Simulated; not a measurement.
**Varying the input for Nb$_{2}$C**

All trials start from this input:

```yaml
crystal:
  lattice:
    - [3.1483736437, 0.0, 0.0]
    - [-1.5741868219, 2.7265715561, 0.0]
    - [0.0, 0.0, 4.9956079]
  atoms:
    - { symbol: Nb, position: [0.66666667, 0.33333333, 0.74864809] }
    - { symbol: Nb, position: [0.33333333, 0.66666667, 0.25135191] }
    - { symbol: C, position: [0.0, 0.0, 0.0] }
basis:
  ecutwfc: 420
kpoints:
  mp_grid: { grid: [6, 6, 4] }
hamiltonian:
  xc: pbe
scf:
  occupations: { method: gaussian, width: 0.1 }
output:
  forces: true
  stress: true
  eigenvalues: true
```

Command:

```bash
dft run input.yaml --threads 1 --pin off --max-ram 1331MiB --backend cpu --events-out ev --progress --plain --runs-dir out
```

The run converges in 6 SCF iterations on 24 irreducible k-points: pressure -2.83 GPa, largest force 0.108 eV/Å, no gap.

The inputs are trials, many of them unsound on purpose. Their numbers show the effect of the settings and aren't properties of the material. Each trial's input is given as a difference from the reference's; energies are extrapolated to zero smearing where there is one, and pressure is positive in compression.

Trial 1:

```diff
 scf:
-  occupations: { method: gaussian, width: 0.1 }
+  occupations: { method: tetrahedron }
+  n_extra_bands: 12
 output:
+  dos: { method: smearing }
```

The run converges in 6 SCF iterations on 24 irreducible k-points: energy 0.24 meV per atom above the reference, pressure -2.71 GPa, largest force 0.107 eV/Å, no gap. It warns that the printed bands weren't solved further after the SCF; that forces and stress under tetrahedra may miss the energy's slope.

Trial 2:

```diff
 crystal:
   atoms:
-    - { symbol: Nb, position: [0.66666667, 0.33333333, 0.74864809] }
-    - { symbol: Nb, position: [0.33333333, 0.66666667, 0.25135191] }
+    - { symbol: Nb, position: [0.6666666667, 0.3333333333, 0.74864809], spin: 2.0 }
+    - { symbol: Nb, position: [0.3333333333, 0.6666666667, 0.25135191], spin: 2.0 }
 hamiltonian:
-  xc: pbe
+  xc: pw92
 scf:
-  occupations: { method: gaussian, width: 0.1 }
+  occupations: { method: cold, width: 0.041 }
+  lower_state_search: "off"
 output:
+  populations: true
+magnetization:
+  spin_polarized: true
```

The run converges in 14 SCF iterations on 24 irreducible k-points: pressure -12.97 GPa, largest force 0.366 eV/Å, no gap, cell moment 0.00 μB. It warns that the count of filled bands differs between k-points; that the starting moments were lost; that the state wasn't tested for a lower one.

Trial 3 (origin moved):

```diff
 crystal:
   atoms:
-    - { symbol: Nb, position: [0.66666667, 0.33333333, 0.74864809] }
-    - { symbol: Nb, position: [0.33333333, 0.66666667, 0.25135191] }
-    - { symbol: C, position: [0.0, 0.0, 0.0] }
+    - { symbol: Nb, position: [1.6166666667, 0.7183333333, 1.20364809] }
+    - { symbol: Nb, position: [1.2833333333, 1.0516666667, 0.70635191] }
+    - { symbol: C, position: [0.95, 0.385, 0.455] }
 basis:
-  ecutwfc: 420
+  ecutwfc: "22 Ha"
 hamiltonian:
+  hubbard:
+    sites: [{ species: Nb, l: d, u_eff: 2.6 }]
+    projectors: ortho-atomic
 scf:
+  convergence: { dr2_threshold: "1e-9 eV" }
```

The run converges in 10 SCF iterations on 24 irreducible k-points: pressure -1.43 GPa, largest force 0.038 eV/Å, no gap. It warns that the count of filled bands differs between k-points; that the SCF threshold is loose for the stress. Under a U the state reached may not be the lowest.

Trial 4:

```diff
 basis:
-  ecutwfc: 420
+  ecutwfc: 220
 kpoints:
-  mp_grid: { grid: [6, 6, 4] }
+  mp_grid: { kspacing: 1.2 }
 hamiltonian:
-  xc: pbe
+  xc: lda
 scf:
-  occupations: { method: gaussian, width: 0.1 }
+  occupations: { method: methfessel_paxton, width: 0.092 }
+  max_iter: 30
+  convergence: { dr2_threshold: "1e-10 eV" }
```

The run converges in 10 SCF iterations on 4 irreducible k-points: pressure -14.05 GPa (unreliable at so low a cutoff), largest force 2.337 eV/Å (unreliable too), no gap. It warns that the cutoff lies under the recommended one, 420 eV for these potentials.

Trial 5:

```diff
 kpoints:
-  mp_grid: { grid: [6, 6, 4] }
+  mp_grid: { grid: [3, 3, 1] }
 hamiltonian:
-  xc: pbe
+  xc: pbesol
 scf:
+  mixing: { beta: 0.7, preconditioner: kerker }
+  initial_density: { chi_scale: 0, normalization: atom }
+  max_iter: 59
 output:
-  eigenvalues: true
+  eigenvalues: false
```

The run converges in 8 SCF iterations on 3 irreducible k-points: pressure -10.47 GPa, largest force 1.661 eV/Å.

Trial 6 (volume scaled):

```diff
 crystal:
   lattice:
-    - [3.1483736437, 0.0, 0.0]
-    - [-1.5741868219, 2.7265715561, 0.0]
-    - [0.0, 0.0, 4.9956079]
+    - [2.8425767936, 0.0, 0.0]
+    - [-1.4212883968, 2.4617437155, 0.0]
+    - [0.0, 0.0, 4.5103919336]
 kpoints:
-  mp_grid: { grid: [6, 6, 4] }
+  mp_grid: { grid: [3, 3, 2] }
```

The run converges in 6 SCF iterations on 6 irreducible k-points: energy 1.21 eV per atom above the reference, pressure 139 GPa, largest force 2.724 eV/Å, no gap.

Trial 7:

```diff
 kpoints:
-  mp_grid: { grid: [6, 6, 4] }
+  mp_grid: { grid: [0, 4, 4] }
 scf:
-  occupations: { method: gaussian, width: 0.1 }
+  occupations: { method: cold }
+  max_iter: 54
```

The program refuses the input:

```text
Error: invalid value for `kpoints.mp_grid.grid`: each dimension must be in 1..=255
```

Next try, with these keys changed back:

```diff
 kpoints:
-  mp_grid: { grid: [0, 4, 4] }
+  mp_grid: { grid: [6, 6, 4] }
```

The run converges in 7 SCF iterations on 24 irreducible k-points: energy 0.11 meV per atom above the reference, pressure -2.83 GPa, largest force 0.103 eV/Å, no gap.

Wall times with 3 atoms in the input, where recorded: PBEsol single point, 1.3 s; PBE single point (4 runs), 1.1 to 2.9 s each; LDA single point (2 runs), 1.1 to 9.2 s each; PBE+U single point, 6.4 s. They ran on one thread (processor not recorded). This isn't a like-for-like benchmark. The program was a development build.
